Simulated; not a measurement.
CaAlSiH (P3m1) from a database structure, relaxed with r2SCAN, was run under altered settings. All numbers are computed, without spin polarisation but where a row says otherwise.

```
CELL_PARAMETERS angstrom
4.12785 0.00000 0.00000
-2.06392 3.57482 0.00000
0.00000 0.00000 4.72417
ATOMIC_POSITIONS crystal
Ca 0.00000 0.00000 0.99794
Al 0.66667 0.33333 0.45568
Si 0.33333 0.66667 0.56421
H 0.66667 0.33333 0.08887
```

The base run's other keys:
```yaml
kpoints:
  mp_grid: { grid: [6, 6, 2] }
hamiltonian:
  xc: hse06
scf:
  occupations: { method: fixed }
  n_extra_bands: 5
```

It takes 15 iterations with 1347 plane waves at 420 eV and 14 k points, and leaves a mean stress of +0.06 GPa. The gap over this mesh is 0.873 eV. It ran on 4 threads of Arm Neoverse N1 (shared host).

Outcomes, with energy and stress as changes against the base:
```csv
setting,outcome,ΔF (meV/atom),Δ mean stress (GPa),gap on the mesh (eV),iterations,wall time
"PBE hybrid, exx coeff 0.75, omega 0.3 1/Å",converged,–,-0.6,1.568,22,23 s
"PBE hybrid, exx coeff 0.15, omega 0.3 1/Å",converged,–,+0.3,0.604,14,18 s
"PBE hybrid, exx coeff 0.15, omega 0.2078 1/Å",converged,–,+0.2,0.677,14,18 s
scf.eigensolver.kind: dense,cut off,–,–,–,13,2.6 min
```
A dash marks a value that wasn't obtained or can't be compared. «Cut off» means the job's short time limit, which needn't be the setting's fault. Stress is positive in compression. The base took 19 s. The base's mesh is coarse for a hybrid, so its own values aren't converged.

- PBE hybrid, exx coeff 0.75, omega 0.3 1/Å. That is 75 % exact exchange, screened with ω = 0.3 1/Å, against HSE06's 25 % screened at 0.208 1/Å. The mean stress moves by -0.6 GPa and the gap on the mesh by +0.695 eV (to 1.568). Totals of different functionals aren't comparable.
- PBE hybrid, exx coeff 0.15, omega 0.3 1/Å. That is 15 % exact exchange, screened with ω = 0.3 1/Å, against HSE06's 25 % screened at 0.208 1/Å. The mean stress moves by +0.3 GPa and the gap on the mesh by -0.270 eV (to 0.604). Totals of different functionals aren't comparable.
- PBE hybrid, exx coeff 0.15, omega 0.2078 1/Å. That is 15 % exact exchange, screened with ω = 0.2078 1/Å, against HSE06's 25 % screened at 0.208 1/Å. The mean stress moves by +0.2 GPa and the gap on the mesh by -0.196 eV (to 0.677). Totals of different functionals aren't comparable. The program warns that on this mesh the truncation of the exchange isn't bounded, so part of the change can be an error of the mesh.
- scf.eigensolver.kind: dense. The run had no result when its short time limit came, after 13 iterations (the base needs 15). Error: SIGTERM received: cancelled by the caller after 3 completed SCF iterations

The program warns that its thresholds are loose for a hybrid's stress.

The meshes of the hybrids are coarse, so their gaps aren't converged to the digits shown.
